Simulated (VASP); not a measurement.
In2Au: relaxation of cell and atoms with PBEsol

The system is In2Au.

```xyz
3
Lattice="0.0000 3.2880 3.2880 3.2880 0.0000 3.2880 3.2880 3.2880 0.0000" Properties=species:S:1:pos:R:3 pbc="T T T"
In    4.9320    4.9320    4.9320
In    1.6440    1.6440    1.6440
Au    0.0000    0.0000    0.0000
```

The cell is a database's computed one.

| Property | Result |
| --- | --- |
| Program | VASP 6.6.1 |
| Task | relaxation of cell and atoms |
| Functional | PBEsol |
| Potentials or basis | VASP PAW PBE potentials, release 64 (In_d, Au) |
| Cutoff | 600 eV |
| k mesh | 4 × 4 × 4 |
| Occupations | gaussian, width 0.1 eV |
| Spin | no spin polarisation |
| Further INCAR settings | ALGO = Fast; EDIFF = 1e-07; IBRION = 2; EDIFFG = -0.005; NSW = 90; ISIF = 3 |

| Quantity | Value |
| --- | --- |
| Relaxed volume | 23.31 Å³/atom |
| Relaxed cell | a = 4.625 Å, b = 4.625 Å, c = 4.625 Å, α = 60.00°, β = 60.00°, γ = 60.00° |
| Space group after relaxing (to 0.05 Å) | Fm-3m (No. 225) |
| Energy gained by relaxing | 1.3 meV/atom |
| Ionic steps | 3 |
| Pressure after relaxing | 0.0 GPa |
| Band gap on the k mesh | none (metal or under the smearing width) |

Step by step:
```csv
step,energy change (eV),largest force (eV/Å),pressure (GPa),volume (Å³)
1,0.0000,0.0000,-1.10,71.09
2,-0.0032,0.0000,0.41,69.44
3,-0.0038,0.0000,0.01,69.94
```

Final structure:
```
In Au
1.0
     0.00000    3.27009    3.27009
     3.27009    0.00000    3.27009
     3.27009    3.27009    0.00000
In Au
2 1
Direct
  0.75000 0.75000 0.75000
  0.25000 0.25000 0.25000
  0.00000 0.00000 0.00000
```

Levels at points of the mesh, in eV from the Fermi level:
```csv
k point,band 16,band 17,band 18,band 19,band 20,band 21
"(0.00, 0.00, 0.00)",-4.61,0.31,3.15,3.15,3.15,3.81
"(0.50, 0.00, 0.00)",-4.62,-4.52,0.96,0.96,1.76,2.84
"(0.50, 0.50, 0.00)",-4.64,-4.11,-1.75,-1.75,-0.21,2.49
```

It took 78 s on 1 thread of AMD EPYC 7R43 64-Core Processor (Zen 3), on a shared host, peak memory 0.22 GiB.

Caveat: the k mesh is coarse (spacing up to 0.41 Å⁻¹), so the values aren't converged; the PAW data sets were made with another functional, which shifts forces and pressure a little. Spin-orbit coupling is left out, which matters for the levels of Au.
